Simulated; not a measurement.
**Which way does YCl3 + GaI3 ⇌ YI3 + GaCl3 run?**

Plane-wave DFT with scalar-relativistic PAW potentials, cutoff 420 eV, Γ-centred meshes chosen by cell and gap, Gaussian smearing with energies taken to zero width. Every cell was relaxed (cell and atoms) in a run of its own, within the symmetry of its start. Functional: PBE.

Total energies hold large constants for each element; a whole number of eV per atom of each element is taken off below, which cancels in a balanced reaction.

| compound | lowest structure computed | structures tried | V (Å³/atom) | gap on mesh (eV) | E (eV per formula unit, common shift removed) |
| --- | --- | --- | --- | --- | --- |
| YCl3 | C2/m | 5 | 35.56 | 5.00 | -10.4316 |
| GaI3 | P2_1/c | 4 | 53.68 | 2.38 | -1.7506 |
| YI3 | R-3 | 3 | 50.31 | 3.10 | -5.2028 |
| GaCl3 | C2/m | 5 | 37.76 | 4.17 | -5.9743 |

Task: Work out the reaction energy at 0 K.

Result: ΔE = E(YI3) + E(GaCl3) − E(YCl3) − E(GaI3) = 1.005 eV, or 97 kJ per mole of reaction (126 meV/atom). The left side is lower: Y takes Cl and Ga takes I. Pauling's electronegativities (Y 1.22, Ga 1.81; Cl 3.16, I 2.66) would pair Y with Cl, the most ionic bond; the result follows that. All four are computed as solids; where they are solids at ordinary conditions entropy changes little. A lower structure that wasn't tried would shift the value, and mixed crystals may lie lower than either side.

Spin-orbit coupling is left out, which matters for the bands of heavy elements. Each cell of GaCl3, GaI3, YCl3, YI3 holds layers, chains or molecules, and where no dispersion correction was added their binding is poorly described.

Run times: 4 timed runs behind this (PBE cell relaxation; inputs of 8 to 16 atoms) took 19 s to 3.6 min of wall time each, on 1 to 4 threads of Arm Neoverse V1 or Intel Xeon 6975P-C (Granite Rapids). Launch command of the longest: `dft run input.yaml --threads 1 --pin off --max-ram 2560MiB --backend cpu --events-out ev --progress --plain --runs-dir out`. The hosts were shared, so the times are rough. The program was a development build.
